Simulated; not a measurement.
YbAs across functionals

```yaml
crystal:
  lattice:
    - [0.00000, 2.98510, 2.98510]
    - [2.98510, 0.00000, 2.98510]
    - [2.98510, 2.98510, 0.00000]
  atoms:
    - { symbol: Yb, position: [0.50000, 0.50000, 0.50000] }
    - { symbol: As, position: [0.00000, 0.00000, 0.00000] }
```

Atoms are numbered in the order listed.

The conventional cell has a = 5.970 Å, b = 5.970 Å, c = 5.970 Å, α = 90.00°, β = 90.00°, γ = 90.00°. Yb (atom 1) is surrounded by 6 As at 2.99 Å. As (atom 2) has 6 Yb at 2.99 Å as nearest neighbours.

Structure from Materials Project entry mp-600 (possibly hypothetical), not relaxed further.

Where the f shell is localised, expect the real compound to differ from this run without U.

Spin–orbit coupling is left out, though it moves levels of the heavy atoms by tenths of an eV or more.

One fixed cell is solved with several functionals by all-electron LAPW, scalar-relativistically. A positive pressure means that the functional wants a larger cell.

Sampling and basis: a Γ-centred 11×11×11 k mesh, Fermi–Dirac smearing of 0.05 eV, basis error target 1 meV/atom, no spin polarisation.

Task: Order the settings by the pressure that they give at this fixed cell, lowest first.
A. r²SCAN
B. LDA
C. PBE
D. PBEsol

Result: B (-8.73 GPa), D (-6.76 GPa), A (-5.26 GPa), C (-4.01 GPa).

| setting | P (GPa) | lowest level at Γ above −25 eV, from the valence-band top or, without a gap, the Fermi level (eV) |
| --- | --- | --- |
| r²SCAN | -5.26 | -24.30 |
| LDA | -8.73 | -23.30 |
| PBEsol | -6.76 | -23.31 |
| PBE | -4.01 | -23.34 |

Time and hardware: 4 timed runs behind this (inputs of 2 atoms) took 37 to 41 s of wall time each, on one thread (processor not recorded). The program was a development build.
